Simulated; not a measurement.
**TiRh: energy along a strain**

TiRh, Pm-3m, a = 3.115 Å (as given, not relaxed at this level: -0.9 GPa). The structure is a Materials Project entry; whether it is the stable form wasn't checked. The program: PBE, PAW, 420 eV, Γ-centred 16×16×16 mesh on 2 atoms, Gaussian smearing 0.15 eV; no spin polarisation. Cell vectors (Å): 3.115 0.000 0.000; 0.000 3.115 0.000; 0.000 0.000 3.115. The cell is strained by x per cent times the pattern (0 1 0 0 0 0) in the order xx yy zz yz xz xy (engineering shears), with fractional coordinates held. y is the free energy over the start, V0 = 15.116 Å³/atom.

| x (%) | y (meV/atom) |
| --- | --- |
| -6.00 | 24.39 |
| -3.00 | 3.84 |
| 0.00 | 0.00 |
| 1.50 | 2.79 |
| 4.50 | 16.72 |
| 6.00 | ? |

Question: Fit y = c1 x + c2 x² + c3 x³ to the other rows, get the stiffness along the pattern, and predict the missing energy.

Answer: Least squares on the rows shown. y = 1.0065 x + 0.70505 x² − 0.023254 x³. The clamped-ion stiffness p·C·p = 2 × 7.050 eV × 160.2 / 15.116 Å³ = 149 GPa, which is C22 in these axes (C11 of the cubic crystal) (second derivative at the start, which stands under stress). The pressures of the same runs give B = −dP/dε = 191 GPa; in a cubic crystal a longitudinal stiffness under B means a negative shear constant, so this lattice is unstable. At x = 6.00 the fit asked for gives 26.40 meV/atom. The run gave 27.92 meV/atom, so the fit is 1.52 meV/atom too low, 5.4 % of the span of the series, against an rms of 0.13 meV/atom on the fitted rows. The row lies outside the fitted range. With a term in x⁴ added, a fit to the same known rows (none to spare) predicts 28.13 meV/atom, so most of the miss is curvature that the known rows already hold.

Run times: 6 of the runs behind this (PBE single point; inputs of 2 atoms) took 5 to 16 s of wall time each (median 12 s), on one thread (processor not recorded). The program was a development build.
